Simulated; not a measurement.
Runs of the program on TiPd. Symmetry: Pm-3m, No. 221, cubic system. The conventional cell has a = 3.180 Å, b = 3.180 Å, c = 3.180 Å, α = 90.00°, β = 90.00°, γ = 90.00°. Pd (site symmetry m-3m) has 8 Ti at 2.75 Å as nearest neighbours. Ti (site symmetry m-3m) has 8 Pd at 2.75 Å as nearest neighbours.

```csv
task,level,spin,cell,k mesh,cutoff (eV),points for each segment of the path,gap on the mesh (eV),pressure (GPa),relaxed volume (Å³/atom)
relaxation of cell and atoms,RPBE+D3(BJ),off,relaxed,8 × 8 × 8,420,-,-,0.0,13.06
relaxation of cell and atoms,PBEsol+D4,off,relaxed,8 × 8 × 8,420,-,none,0.0,(a)
relaxation of cell and atoms,PBEsol+D3(BJ),off,relaxed,8 × 8 × 8,420,-,-,0.0,14.79
band structure,r2SCAN,"SOC, no magnetisation",as given,6 × 6 × 6,500,14,none,(b),-
relaxation of cell and atoms,RPBE+D4,off,relaxed,8 × 8 × 8,420,-,none,0.0,15.82
```

Alike in all rows: potentials or basis built-in PAW; smearing fermi-dirac 0.05 eV.

Task: Estimate the missing entries.

Result: (a) 15.21; (b) -4.0.

Caveats: the PAW data sets come from PBE, with cores solved anew for the run's functional, which leaves a small shift of forces and pressure; the plane-wave basis is chosen anew once the cell has moved, so the energies of steps on either side of that aren't comparable (some runs); pairwise dispersion overbinds metals, which lowers pressure and volume (some runs); the volume moved by over 15 % (some runs); the volume moved by -19 % from the deposited cell, more than functionals usually miss (some runs).

A k mesh can miss the band edges, and rows without SOC leave out spin-orbit coupling on Pd.

A gap of «none» marks a metal or a gap under the smearing width.

Runs at the PBE level aren't shown here.

Wall-clock times with 2 atoms in the input: PBEsol+D3(BJ) cell relaxation, 1.4 s; RPBE+D4 cell relaxation, 1.5 s; RPBE+D3(BJ) cell relaxation, 1.7 s; PBEsol+D4 cell relaxation, 1.7 s; r2SCAN band structure with spin-orbit coupling, 5.7 s. They ran on 2 threads of AMD EPYC 9R45 (Zen 5). Launch command: `dft run input.yaml --threads 2 --pin off --max-ram 5632MiB --backend cpu --events-out ev --progress --plain --runs-dir out`. The times give a sense of scale, and aren't a controlled comparison. The hosts were shared with other jobs. The program was a development build.
